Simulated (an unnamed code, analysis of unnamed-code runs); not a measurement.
# Reproducing a measured zero-phonon line: NV- centre in diamond

Subject: NV- centre in diamond. Wanted: its zero-phonon line, in one set-up (PBE, 64-site cell, PBE lattice, 420 eV, k: the zone centre alone, difference of Kohn-Sham levels). The model is a cell of 64 host atoms with 1 site emptied and N put on another atom's site. No excited state is computed here: the difference of two Kohn–Sham levels of the ground state stands in for the transition energy. The difference of two Kohn–Sham levels is the crudest estimate of an excitation energy.

**The experiment.** Zero-phonon line: 1.945 eV, by low-temperature optical absorption and emission (“NV- - N+ pair centre in 1b diamond”, 2018, arxiv:1807.08889). The calculation is set beside it at the end.

Method: plane-wave PAW DFT, PBE; relaxation of all atoms of a defect supercell, in the unnamed code.

## 1. Set-up

The cell holds 63 atoms: 62 C and 1 N. Its edges and angles: a = 7.143 Å, b = 7.143 Å, c = 7.143 Å, α = 90.0°, β = 90.0°, γ = 90.0°. It derives from C (space group Fd-3m). Nearest the centre at fractional (0.375, 0.375, 0.375): C48 at 1.55 Å, N4 at 1.55 Å, C41 at 1.55 Å, C26 at 1.55 Å, C37 at 2.53 Å, C22 at 2.53 Å, C14 at 2.53 Å, C13 at 2.53 Å. The cell carries charge −1.

The host's primitive cell comes from a first run (plane-wave PAW DFT, PBE; relaxation of the host's cell and atoms): vectors of 2.525, 2.525 and 2.525 Å. That is 5.69 Å³ an atom, 0.4 % over the diffraction cell's volume. The supercell is built on it.

## 2. Relaxation, charge −1

Every later number rests on the structure around the defect, so the atoms are relaxed at the host's lattice first.

relax/input.yaml reads:

```yaml
relax:
  f_tol: 0.02
  max_steps: 80
  random_displacement: { amplitude: 0.02, seed: 353 }
crystal:
  lattice:
    - [7.14316351, 0.0, 0.0]
    - [0.0, 7.14316351, 0.0]
    - [0.0, 0.0, 7.14316351]
  atoms:
    - { symbol: C, position: [0.0, 0.0, 0.25] }
    - { symbol: C, position: [0.0, 0.25, 0.0] }
    - { symbol: C, position: [0.25, 0.0, 0.0] }
    - { symbol: "N", position: [0.25, 0.25, 0.25] }
    - { symbol: C, position: [0.125, 0.125, 0.375] }
    - { symbol: C, position: [0.125, 0.375, 0.125] }
    - { symbol: C, position: [0.375, 0.125, 0.125] }
    - { symbol: C, position: [0.0, 0.0, 0.75] }
    - { symbol: C, position: [0.0, 0.25, 0.5] }
    - { symbol: C, position: [0.25, 0.0, 0.5] }
    - { symbol: C, position: [0.25, 0.25, 0.75] }
    - { symbol: C, position: [0.125, 0.125, 0.875] }
    - { symbol: C, position: [0.125, 0.375, 0.625] }
    - { symbol: C, position: [0.375, 0.125, 0.625] }
    - { symbol: C, position: [0.375, 0.375, 0.875] }
    - { symbol: C, position: [0.0, 0.5, 0.25] }
    - { symbol: C, position: [0.0, 0.75, 0.0] }
    - { symbol: C, position: [0.25, 0.5, 0.0] }
    - { symbol: C, position: [0.25, 0.75, 0.25] }
    - { symbol: C, position: [0.125, 0.625, 0.375] }
    - { symbol: C, position: [0.125, 0.875, 0.125] }
    - { symbol: C, position: [0.375, 0.625, 0.125] }
    - { symbol: C, position: [0.375, 0.875, 0.375] }
    - { symbol: C, position: [0.0, 0.5, 0.75] }
    - { symbol: C, position: [0.0, 0.75, 0.5] }
    - { symbol: C, position: [0.25, 0.5, 0.5] }
    - { symbol: C, position: [0.25, 0.75, 0.75] }
    - { symbol: C, position: [0.125, 0.625, 0.875] }
    - { symbol: C, position: [0.125, 0.875, 0.625] }
    - { symbol: C, position: [0.375, 0.625, 0.625] }
    - { symbol: C, position: [0.375, 0.875, 0.875] }
    - { symbol: C, position: [0.5, 0.0, 0.25] }
    - { symbol: C, position: [0.5, 0.25, 0.0] }
    - { symbol: C, position: [0.75, 0.0, 0.0] }
    - { symbol: C, position: [0.75, 0.25, 0.25] }
    - { symbol: C, position: [0.625, 0.125, 0.375] }
    - { symbol: C, position: [0.625, 0.375, 0.125] }
    - { symbol: C, position: [0.875, 0.125, 0.125] }
    - { symbol: C, position: [0.875, 0.375, 0.375] }
    - { symbol: C, position: [0.5, 0.0, 0.75] }
    - { symbol: C, position: [0.5, 0.25, 0.5] }
    - { symbol: C, position: [0.75, 0.0, 0.5] }
    - { symbol: C, position: [0.75, 0.25, 0.75] }
    - { symbol: C, position: [0.625, 0.125, 0.875] }
    - { symbol: C, position: [0.625, 0.375, 0.625] }
    - { symbol: C, position: [0.875, 0.125, 0.625] }
    - { symbol: C, position: [0.875, 0.375, 0.875] }
    - { symbol: C, position: [0.5, 0.5, 0.25] }
    - { symbol: C, position: [0.5, 0.75, 0.0] }
    - { symbol: C, position: [0.75, 0.5, 0.0] }
    - { symbol: C, position: [0.75, 0.75, 0.25] }
    - { symbol: C, position: [0.625, 0.625, 0.375] }
    - { symbol: C, position: [0.625, 0.875, 0.125] }
    - { symbol: C, position: [0.875, 0.625, 0.125] }
    - { symbol: C, position: [0.875, 0.875, 0.375] }
    - { symbol: C, position: [0.5, 0.5, 0.75] }
    - { symbol: C, position: [0.5, 0.75, 0.5] }
    - { symbol: C, position: [0.75, 0.5, 0.5] }
    - { symbol: C, position: [0.75, 0.75, 0.75] }
    - { symbol: C, position: [0.625, 0.625, 0.875] }
    - { symbol: C, position: [0.625, 0.875, 0.625] }
    - { symbol: C, position: [0.875, 0.625, 0.625] }
    - { symbol: C, position: [0.875, 0.875, 0.875] }
total_charge: -1
basis:
  ecutwfc: 420
  xc_grid: 2
hamiltonian:
  xc: pbe
kpoints:
  mp_grid: { grid: [1, 1, 1] }
magnetization:
  spin_polarized: true
  initial_magnetization: 2
  spin_locking: { lock_magnetization: hard }
scf:
  occupations: { method: fermi_dirac, width: 0.01 }
  max_iter: 120
output:
  forces: true
checkpoint:
  write: "../relax.run"
  compress: false
  write_wavefunctions: true
  write_every: 100000
```

Command:

```bash
> dft run input.yaml --threads 2 --pin off --max-ram 3768MiB --backend cpu --events-out ev --progress --plain --runs-dir out
```

Numbers of over 12 decimals in the logs are rounded to 6 here.

The log of the run:

```text
[... repeated set-up lines and file paths are left out, and long positions are rounded to six places ...]
Engine: dft, aarch64-unknown-linux-gnu
Pseudopotentials: kind: paw
Pseudopotential: C, paw, valence charge 4, recommended cutoff 420 eV (normal), C.paw
Pseudopotential: N, paw, valence charge 5, recommended cutoff 420 eV (normal), N.paw
Functional definition: PBE
  parameter kappa = 0.804
  parameter beta = 0.066725
  exchange = pbe_x(kappa = kappa, mu = beta*pi^2/3)
  correlation = pbe_c(beta = beta)
Crystal: 63 atoms, lattice volume = 364.478 Å³
Basis set: ecut = 420 eV, 7123 PW (Γ), exchange–correlation on 96×96×96 points (8 copies of the dense FFT grid, shifted against one another)
Bands: 191, of which v1, the nominal top of the filled ones, is band 127 counted from 1 (126 counted from 0)
Symmetry: 1 space group operations
k-points: 1
Non-local potential: C, projectors of the file, l = 0: 2, l = 1: 2, l = 2: 1
Non-local potential: N, projectors of the file, l = 0: 2, l = 1: 2, l = 2: 1
PAW form: soft (Blöchl's): semilocal exchange-correlation on the pseudo side does not see the compensation charge
PAW one-centre angular grid: C, 110 points (default); XC on 64 Gauss nodes
PAW one-centre angular grid: N, 110 points (default); XC on 64 Gauss nodes
Initial density: superposition of atomic densities (chi_scale 0.1, normalization cell, long waves kept (reshape's long-wave potential 0.21 eV rms))
Starting moments: Σ|m| = 2 μB on 63 of 63 sites
Initial wavefunctions: pseudopotential atomic-orbital guess
Functional: x = pbe(κ = 0.804, μ = 0.219515), c = pbe(β = 0.066725)
SCF iter   1: F=—  HF=-15922.997649 eV  |F-HF|=—  |Δ(HF+E_count)|=         —  Δρ=7.24e-2 (↑7.24e-2 ↓7.07e-2)  dr2=5.26e1  dr2_m=6.42e-1  M=2.000 μB ∫|m|=2.003 μB  β_m=0.30  ethr=3.10e-3  ⟨swp⟩=6.0  Hψ=1414  notcnv=0  defer=96
preconditioner: auto → Resta (q_TF=auto, 2.569 Å⁻¹)  ε∞=4.3  [insulator: Δε(μ)=0.608 eV  Ē_g=17.102 eV  σ=0.010 eV  W_gap=1.00  n_scr=92 (ndim 8)  ℏωp=31.0 eV  f_vac=0.000  D(μ)=0.00/eV (n_scr^D=0)  ε∞_Penn≈4.3]
spin=Collinear: Resta preconditioning applied to the charge; magnetization (m = ρ↑ − ρ↓) channel mixes plain (no charge-response kernel on spin).
SCF iter   2: F=—  HF=-15915.414979 eV  |F-HF|=—  |Δ(HF+E_count)|=    7.58e0  Δρ=5.26e-2 (↑5.26e-2 ↓5.17e-2)  dr2=2.81e1  dr2_m=3.58e-1  M=2.000 μB ∫|m|=2.015 μB  β_m=0.65  ethr=3.10e-3  ⟨swp⟩=3.0  Hψ=710  notcnv=0  defer=112
SCF iter   3: F=—  HF=-15906.806573 eV  |F-HF|=—  |Δ(HF+E_count)|=    8.61e0  Δρ=4.52e-3 (↑4.46e-3 ↓4.52e-3)  dr2=1.64e-1  dr2_m=1.24e-3  M=2.000 μB ∫|m|=2.152 μB  β_m=0.71  ethr=3.10e-3  ⟨swp⟩=3.0  Hψ=556  notcnv=0  defer=112
SCF iter   4: F=—  HF=-15906.927773 eV  |F-HF|=—  |Δ(HF+E_count)|=   1.21e-1  Δρ=1.99e-3 (↑1.99e-3 ↓1.98e-3)  dr2=3.01e-2  dr2_m=1.57e-4  M=2.000 μB ∫|m|=2.173 μB  β_m=0.77  ethr=6.48e-5  ⟨swp⟩=2.0  Hψ=696  notcnv=0  defer=112
SCF iter   5: F=—  HF=-15906.953407 eV  |F-HF|=—  |Δ(HF+E_count)|=   2.56e-2  Δρ=4.98e-4 (↑4.80e-4 ↓4.98e-4)  dr2=2.21e-3  dr2_m=1.44e-5  M=2.000 μB ∫|m|=2.184 μB  β_m=0.76  ethr=1.18e-5  ⟨swp⟩=3.0  Hψ=550  notcnv=0  defer=112
SCF iter   6: F=—  HF=-15906.954803 eV  |F-HF|=—  |Δ(HF+E_count)|=   1.40e-3  Δρ=1.17e-4 (↑1.17e-4 ↓1.07e-4)  dr2=1.24e-4  dr2_m=2.45e-6  M=2.000 μB ∫|m|=2.188 μB  β_m=0.76  ethr=8.70e-7  ⟨swp⟩=2.0  Hψ=540  notcnv=0  defer=112
SCF iter   7: F=—  HF=-15906.954911 eV  |F-HF|=—  |Δ(HF+E_count)|=   1.07e-4  Δρ=3.76e-5 (↑3.37e-5 ↓3.76e-5)  dr2=7.42e-6  dr2_m=4.47e-7  M=2.000 μB ∫|m|=2.189 μB  β_m=0.84  ethr=4.90e-8  ⟨swp⟩=2.0  Hψ=524  notcnv=0  defer=112
SCF iter   8: F=-15906.954924 eV  HF=-15906.954924 eV  |F-HF|=5.33e-8  |Δ(HF+E_count)|=   1.36e-5  Δρ=8.61e-6 (↑8.61e-6 ↓7.72e-6)  dr2=6.16e-7  dr2_m=3.82e-8  M=2.000 μB ∫|m|=2.190 μB  ethr=2.92e-9  ⟨swp⟩=4.0  Hψ=904  notcnv=0
SCF 1 converged in 8 iterations: F = -15906.954924 eV  dr2 = 6.16e-7
  greatest PAW one-centre occupation: 0.791 electrons in one spin orbital (limit 2), on the N atom at site 3 (counted from 0), in its partial waves of l = 0
relax step   1: F+E_penalty+E_count = -15906.95492430 eV  Δ(F+E_penalty+E_count) = +0.000e0 eV  max|allowed force component| = 2.068e0 eV/Å  Δτ_max = 0.0000 Å  (8 SCF iters, dr2 threshold 1.00e-5 eV, accepted)
[... the SCF cycles and remarks between the steps are left out from here to the last step ...]
relax step   2: F+E_penalty+E_count = -15908.19141934 eV  Δ(F+E_penalty+E_count) = -1.236e0 eV  max|allowed force component| = 1.263e0 eV/Å  Δτ_max = 0.1169 Å  (6 SCF iters, dr2 threshold 1.00e-4 eV, accepted)
relax step   3: F+E_penalty+E_count = -15908.52465534 eV  Δ(F+E_penalty+E_count) = -3.332e-1 eV  max|allowed force component| = 6.507e-1 eV/Å  Δτ_max = 0.0629 Å  (5 SCF iters, dr2 threshold 9.96e-5 eV, accepted)
relax step   4: F+E_penalty+E_count = -15908.55029720 eV  Δ(F+E_penalty+E_count) = -2.564e-2 eV  max|allowed force component| = 7.631e-2 eV/Å  Δτ_max = 0.0225 Å  (4 SCF iters, dr2 threshold 1.00e-4 eV, accepted)
SCF iter   1: F=—  HF=-15908.551757 eV  |F-HF|=—  |Δ(HF+E_count)|=         —  Δρ=3.47e-4 (↑3.47e-4 ↓3.47e-4)  dr2=7.04e-4  dr2_m=6.28e-6  M=2.000 μB ∫|m|=2.257 μB  β_m=0.30  ethr=2.38e-6  ⟨swp⟩=5.0  Hψ=920  notcnv=0  defer=109
SCF iter   2: F=—  HF=-15908.551662 eV  |F-HF|=—  |Δ(HF+E_count)|=   9.46e-5  Δρ=2.41e-4 (↑2.41e-4 ↓2.41e-4)  dr2=3.12e-4  dr2_m=3.50e-6  M=2.000 μB ∫|m|=2.257 μB  β_m=0.59  ethr=2.77e-7  ⟨swp⟩=1.0  Hψ=440  notcnv=0  defer=109
SCF iter   3: F=—  HF=-15908.551616 eV  |F-HF|=—  |Δ(HF+E_count)|=   4.61e-5  Δρ=3.94e-5 (↑3.93e-5 ↓3.94e-5)  dr2=9.52e-6  dr2_m=1.56e-7  M=2.000 μB ∫|m|=2.257 μB  β_m=0.60  ethr=1.23e-7  ⟨swp⟩=2.0  Hψ=523  notcnv=0  defer=109
SCF iter   4: F=—  HF=-15908.551600 eV  |F-HF|=—  |Δ(HF+E_count)|=   1.59e-5  Δρ=8.57e-6 (↑8.50e-6 ↓8.57e-6)  dr2=5.36e-7  dr2_m=1.20e-8  M=2.000 μB ∫|m|=2.257 μB  β_m=0.80  ethr=3.75e-9  ⟨swp⟩=2.0  Hψ=527  notcnv=0  defer=109
SCF iter   5: F=-15908.551600 eV  HF=-15908.551600 eV  |F-HF|=6.63e-9  |Δ(HF+E_count)|=   2.05e-7  Δρ=1.59e-6 (↑1.59e-6 ↓1.57e-6)  dr2=3.24e-8  dr2_m=2.25e-10  M=2.000 μB ∫|m|=2.257 μB  ethr=3.94e-11  ⟨swp⟩=4.0  Hψ=917  notcnv=0
SCF 5 converged in 5 iterations: F = -15908.551600 eV  dr2 = 3.24e-8
relax step   5: F+E_penalty+E_count = -15908.55160041 eV  Δ(F+E_penalty+E_count) = -1.303e-3 eV  max|allowed force component| = 1.694e-2 eV/Å  Δτ_max = 0.0063 Å  (5 SCF iters, accepted)
NSCF: frozen V_eff on 1 k-points
the band table was solved once a step of the walk had ended and its energy, with any forces and stress, was formed, with the checks that follow a solve (1988 applications of the Hamiltonian). They found nothing against the state; [...]
SCF converged after 5 iterations
Magnetization: 2.0000 μB (128.0000 up, 126.0000 down)
Absolute magnetization: 2.2577 μB (∫|ρ↑−ρ↓|, with the PAW one-centre terms)
Spin contamination: 0.0091 ħ² per cell (⟨S²⟩ above its minimum at these occupations)
Per-site moments (μB) at R_I (Å): [(0.00334131, 0.632925), (0.0033425, 0.632933), (0.00334128, 0.632902), [... 60 left out ...]
Free energy (F): -15908.551600 eV
Harris-Foulkes:  -15908.551600 eV  (|F-HF|=6.63e-9)
Internal energy: -15908.551600 eV  (E = F + TS)
E sigma→0 (E₀):  -15908.551600 eV
Fermi energy:    15.333716 (↑ 16.002965, ↓ 15.012300) eV
--- Per-component energies (eV) ---
  E_band       = 1032.778001
  E_kinetic    = 5888.476387
  E_local      = -4225.463958  (includes V_loc(G=0)·N_el)
  E_nonlocal   = 1700.543588
  E_hartree    = 970.333271
  E_xc         = -3087.285967
  E_vxc        = -3834.713632  (∫ρ·V_xc dr)
  E_paw        = -6282.704928  (= ΣΔE_a)
  E_vpaw       = -436.732047  (= ΣTr[D̂ρ^β])
  E_aug_tail   = 0.000673  (compensation charges beyond the density's cutoff)
  E_ewald      = -10872.450666
  E_smearing   = -0.000000  (= −TS)
  E_closure    = -0.000000  (closes the sum)
  E_deformation_potential = -21.107691  (in the stress; not in F)
  Σ components = -15908.551600   (vs F -15908.551600, Δ=0.00e0)
--- Forces (eV/Å), atoms counted from 1 ---
  atom   1  C      0.00069178     0.00070228    -0.00046526
  atom   2  C      0.00007104    -0.00114273     0.00064885
  [... 1 atom left out ...]
  atom   4  N     -0.01585773    -0.01694050    -0.01416104
  atom   5  C      0.01342175     0.01472517    -0.00311593
  atom   6  C      0.01307582     0.00041968     0.01347149
  atom   7  C     -0.00057802     0.01381101     0.01360849
  [... 12 atoms left out ...]
  atom  20  C     -0.00002236     0.00035530    -0.00140846
  [... 1 atom left out ...]
  atom  22  C     -0.00230905     0.00091554     0.00085289
  [... 3 atoms left out ...]
  atom  26  C      0.00308897    -0.00603882    -0.00660536
  [... 6 atoms left out ...]
  atom  33  C      0.00012001     0.00255042     0.00063449
  [... 7 atoms left out ...]
  atom  41  C     -0.00670467     0.00339745    -0.00633904
  [... 6 atoms left out ...]
  atom  48  C     -0.00540214    -0.00573838     0.00317287
  [... 15 atoms left out ...]
  max |Σ_I F_I| component: 2.71e-6 eV/Å
--- Band table (eV) ---
  k-point 0 ↑: bands = ["-8.6147", "-7.0522", "-6.3184", "-6.3184", [... 183 left out ...] "23.5727", "23.5962", "23.6366", "23.6367"]
  k-point 0 ↓: bands = ["-8.5912", "-7.0379", "-6.2986", "-6.2986", [... 183 left out ...] "23.6007", "23.6426", "23.6859", "23.6860"]
--- Relaxed structure (5 steps of the walk, 5 accepted, 0 SCFs on fresh bases) ---
  F+E_penalty+E_count = -15908.55160041 eV   max|allowed force component| = 1.694e-2 eV/Å
  atoms:
    - { symbol: C, position: [-0.001735, -0.001229, 0.249498] }
    - { symbol: C, position: [-0.001734, 0.250002, -0.001733] }
    [... 1 atom left out ...]
    - { symbol: N, position: [0.237290, 0.237799, 0.237289] }
    - { symbol: C, position: [0.124966, 0.125470, 0.368697] }
    - { symbol: C, position: [0.124966, 0.369190, 0.124967] }
    - { symbol: C, position: [0.368686, 0.125472, 0.124967] }
    [... 12 atoms left out ...]
    - { symbol: C, position: [0.127351, 0.623307, 0.376461] }
    [... 1 atom left out ...]
    - { symbol: C, position: [0.376461, 0.623306, 0.127352] }
    [... 3 atoms left out ...]
    - { symbol: C, position: [0.241972, 0.511113, 0.510607] }
    [... 6 atoms left out ...]
    - { symbol: C, position: [0.497403, 0.251726, 0.002001] }
    [... 7 atoms left out ...]
    - { symbol: C, position: [0.510607, 0.242479, 0.510608] }
    [... 6 atoms left out ...]
    - { symbol: C, position: [0.510600, 0.511109, 0.241976] }
    [... 15 atoms left out ...]
```

Elapsed: 23 s, on 2 threads of Arm Neoverse V2, shared host; peak memory 0.68 GiB.

Relaxation path:

```tsv
step	energy less that of the first step (eV)	largest force component (eV/Å)
1	0.0000	2.0682
2	-1.2365	1.2627
3	-1.5697	0.6507
4	-1.5954	0.0763
5	-1.5967	0.0169
```

The atoms that moved most (Å, from the sites as typed, ahead of the random displacement, the mean shift of all atoms taken out):

```tsv
atom	dx	dy	dz	length
N4	-0.089	-0.089	-0.089	0.155
C41	0.077	-0.056	0.077	0.123
C26	-0.056	0.077	0.077	0.123
C48	0.077	0.077	-0.056	0.123
C6	0.001	-0.044	0.001	0.044
C7	-0.044	0.001	0.001	0.044
C5	0.001	0.001	-0.044	0.044
C36	-0.014	0.018	0.012	0.026
```

The atoms nearest to the centre after the run:

```tsv
atom	distance (Å)
C41	1.665
C48	1.669
C26	1.669
N4	1.702
C36	2.500
C14	2.500
C37	2.503
C13	2.503
C22	2.505
C20	2.505
C45	2.520
C30	2.523
C52	2.523
C7	2.524
C5	2.524
C6	2.526
```

Numbers from this step:

```yaml
free_energy: -15908.5516 eV
total_moment: 2 μB
integral_of_the_absolute_spin_density: 2.258 μB
spin_contamination: 0.009122
```

The relaxation ends 25 meV an atom lower than the displaced start, with a largest force component of 0.017 eV/Å.

[end of part 1 of 2]

[Logs are printed without paths, hosts, clocks, repeated set-up lines and the standing remarks that a program may print on its own settings, such as how far it seeks lower states.]

[Hosts, paths, dates, database ids (printed as entryN), source tags and the programs' standing remarks are cut or masked in the printed files.]

[For some hosts the program warned that the k-mesh of the response run may be too coarse for force constants and the static dielectric constant; such warnings are not shown here.]
